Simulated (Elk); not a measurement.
**BeS (F-43m), ground state: input and output**

Level of theory: TB-mBJ, all-electron APW+lo in Elk 11.2.3 with local patches, scalar-relativistic.

The species files are Elk's own with the sphere radii set to Be 1.63, S 2 bohr, and with local orbitals added for empty shells (S d).

Command:

```sh
OMP_NUM_THREADS=1 elk
```

Input file:

```
tasks
  0

xctype
  100 208 12

rgkmax
  7.5

gmaxvr
  14.0

lmaxapw
  9

lmaxo
  7

lmaxi
  2

nrmtscf
  1.5

lradstp
  4

nempty
  5

epspot
  0.6

epsengy
  1e-07

maxscl
  120

swidth
  0.001

mixtype
  1

beta0
  0.15

sppath
  './'

avec
  0.00000000000 4.58258585222 4.58258585222
  4.58258585222 0.00000000000 4.58258585222
  4.58258585222 4.58258585222 0.00000000000

atoms
  2
  'Be.in'
  1
  0.000000000000 0.000000000000 0.000000000000   0.000 0.000 0.000
  'S.in'
  1
  0.750000000000 0.750000000000 0.750000000000   0.000 0.000 0.000

ngridk
  8 8 8
```

The program printed:

```
| Elk code version 11.2.3 |

All units are atomic (Hartree, Bohr, etc.)

| Ground-state run starting from atomic densities |

Lattice vectors :
   0.000000000       4.582585852       4.582585852
   4.582585852       0.000000000       4.582585852
   4.582585852       4.582585852       0.000000000

Reciprocal lattice vectors :
 -0.6855502013      0.6855502013      0.6855502013
  0.6855502013     -0.6855502013      0.6855502013
  0.6855502013      0.6855502013     -0.6855502013

Unit cell volume      :    192.4694590
Brillouin zone volume :    1.288777008

Muffin-tin inner radius fraction :   0.1000000000E-01

Nuclei treated as point charges

Species : 1 (Be)
 parameters loaded from : Be.in
 name : beryllium
 nuclear charge    :   -4.000000000
 electronic charge :    4.000000000
 atomic mass :    16428.20280
 muffin-tin radius :    1.630000000
 number of radial points in muffin-tin :    449
 inner part over the whole radius :   0.8843509588E-02
 number on inner part of muffin-tin    :    305
 approximate nuclear radius :   0.4290726161E-04
 number of mesh points to nuclear radius :    128
 atomic positions (lattice), magnetic fields (Cartesian) :
[... 131 lines left out ...]
| Loop number : 17 |

Energies :
 Fermi                       :     0.17003002130295
 sum of occupied eigenvalues :     -231.57472915539
 electron kinetic            :      417.29464830867
 core electron kinetic       :      403.27921508645
 Coulomb                     :     -802.61357697961
 Coulomb potential           :     -609.52696831858
 nuclear-nuclear             :     -73.633661007140
 electron-nuclear            :     -849.58899484951
 Hartree                     :      120.60907887705
 Madelung                    :     -497.85009282032
 xc potential                :     -39.342409145473
 exchange                    :      0.0000000000000
 correlation                 :      0.0000000000000
 electron entropic           :    -0.19660946501491E-11
 total energy                :     -385.31892867094

Density of states at Fermi energy :   0.1000005636E-06
 (states/Hartree/unit cell)

Estimated indirect band gap :   0.1520869344
 from k-point 1 to k-point 27
Estimated direct band gap   :   0.2411668684
 at k-point 1

Charges :
 core                        :    12.00000000
 valence                     :    8.000000000
 interstitial                :    3.362732925
 muffin-tins (core leakage)
  species : 1 (Be)
   atom 1                    :    2.542748281     (  0.2123787987E-02)
  species : 2 (S)
   atom 1                    :    14.09451879     (  0.2475078828E-03)
 total in muffin-tins        :    16.63726707
 total calculated charge     :    19.99757658
 total charge                :    20.00000000
 error                       :   0.2423421269E-02

Tran-Blaha '09 constant c :    1.217378222

| Self-consistent loop stopped |

Warning : core states of species 1 leak from the muffin-tin :   0.2123787987E-02

Warning : core states of species 2 leak from the muffin-tin :   0.2475078828E-03

Wrote STATE.OUT
```

The run met its thresholds. TB-mBJ has no energy functional, so the printed total is no energy of the crystal; its standstill shows that the density stands, while the potential keeps a jitter at the nuclei.

Limits of these numbers: an audit marked the listed cell as up to 0.3 per cent off later refinements; TB-mBJ has no energy functional, levels alone carry meaning.

Time and hardware: 26 s on 1 thread of Arm Neoverse V2, with other jobs on the host, peak memory 0.05 GiB.
